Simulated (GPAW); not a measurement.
GaAgSe2:

```
Se Ag Ga
1.0
    -2.99605    2.99605    5.44150
     2.99605   -2.99605    5.44150
     2.99605    2.99605   -5.44150
Se Ag Ga
4 2 2
Direct
  0.16330 0.62500 0.03830
  0.58670 0.12500 0.96170
  0.87500 0.83670 0.46170
  0.37500 0.41330 0.53830
  0.75000 0.25000 0.50000
  0.00000 0.00000 0.00000
  0.25000 0.75000 0.50000
  0.50000 0.50000 0.00000
```

| Property | Result |
| --- | --- |
| Program | GPAW 26.7.0 |
| Task | relaxation of cell and atoms |
| Functional | revPBE |
| Dispersion | D3(op) |
| Potentials or basis | the program's PAW data sets (release 1.2.1) made for this functional |
| Cutoff | 600 eV |
| Basis | pw |
| k mesh | 3 × 3 × 3 |
| Occupations | fermi-dirac, width 0.05 eV |
| Spin | no spin polarisation |

At the start: pressure 1.5 GPa; volume 24.42 Å³/atom.

Question: How do energy, volume and symmetry change on relaxing?

Answer: Over 8 steps the energy falls by 11.2 meV/atom and the volume is 24.75 Å³/atom (+1.4 %); space group I-42d (No. 122, to 0.05 Å).

The path:
```csv
step,energy change (eV),largest force (eV/Å),pressure (GPa),volume (Å³)
1,0.0000,0.6271,1.46,195.38
2,-0.0229,0.5378,1.28,195.61
3,-0.0887,0.0056,0.28,197.07
4,-0.0888,0.0089,0.24,197.15
5,-0.0889,0.0175,0.20,197.26
6,-0.0891,0.0246,0.11,197.56
7,-0.0893,0.0202,0.02,197.87
8,-0.0894,0.0063,-0.02,198.03
```

Final structure:
```cif
data_structure
_symmetry_space_group_name_H-M 'P 1'
_symmetry_Int_Tables_number 1
_cell_length_a 6.9268
_cell_length_b 6.9268
_cell_length_c 6.9268
_cell_angle_alpha 128.487
_cell_angle_beta 128.487
_cell_angle_gamma 75.837
_cell_volume 198.03
loop_
_atom_site_label
_atom_site_type_symbol
_atom_site_fract_x
_atom_site_fract_y
_atom_site_fract_z
_atom_site_occupancy
Se1 Se 0.15268 0.62500 0.02768 1
Se2 Se 0.59732 0.12500 0.97232 1
Ag1 Ag 0.75000 0.25000 0.50000 1
Ag2 Ag 0.00000 0.00000 0.00000 1
Se3 Se 0.87500 0.84732 0.47232 1
Se4 Se 0.37500 0.40268 0.52768 1
Ga1 Ga 0.25000 0.75000 0.50000 1
Ga2 Ga 0.50000 0.50000 0.00000 1
```

Caveat: the k mesh is coarse (spacing up to 0.49 Å⁻¹), so the values aren't converged; the real-space grid changes only in steps as the cell moves.

The GPAW run behind this (8 atoms in its input) needed 9.9 min on one thread of Arm Neoverse V2. The host was shared with other jobs.
